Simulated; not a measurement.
HgS:

```
Hg S
1.0
     0.00000    2.79076    2.79076
     2.79076    0.00000    2.79076
     2.79076    2.79076    0.00000
Hg S
1 1
Direct
  0.00000 0.00000 0.00000
  0.50000 0.50000 0.50000
```

Measurements of this composition are mostly on another form, of space group No. 152.

Base run:

* Program: an electronic-structure code
* Functional: PBEsol
* Potentials or basis: built-in PAW
* Cutoff: 420 eV (not typed: the program's choice for these potentials)
* k mesh: 8 × 8 × 8
* Occupations: fermi-dirac, width 0.05 eV
* Spin: no spin polarisation

Its results: band gap on the k mesh none (metal or under the smearing width); pressure -4.9 GPa.

Q: After a change of settings the same cell gave: band gap on the k mesh none (metal or under the smearing width); pressure -0.6 GPa. Which change was it?
A. k mesh from 8 × 8 × 8 to 6 × 6 × 6; spin from no spin polarisation to spin-orbit coupling, no magnetisation; potential files from those of the base run to others of the same set
B. functional from PBEsol to revPBE
C. functional from PBEsol to RPBE
D. functional from PBEsol to PBE

A: D.

PBE binds less tightly than PBEsol, so the same cell stands under more pressure.

Caveats: spin-orbit coupling is left out, which moves the levels of the heavy elements; the PAW data sets come from PBE, with cores solved anew for the run's functional, which leaves a small shift of forces and pressure (some runs).

Cost: 7 timed runs behind this (inputs of 2 atoms) took 0.89 to 17 s of wall time each (median 2 s), on 2 threads of AMD EPYC 7R43 (Zen 3). Among them: PBE single point, 0.89 s; PBE band structure, 1.7 s; revPBE band structure, 1.9 s; RPBE band structure, 2 s; PBEsol band structure, 2 s; PBEsol band structure with spin-orbit coupling, 17 s. Each time covers all that its run computed. The hosts were shared, and the program was a development build.
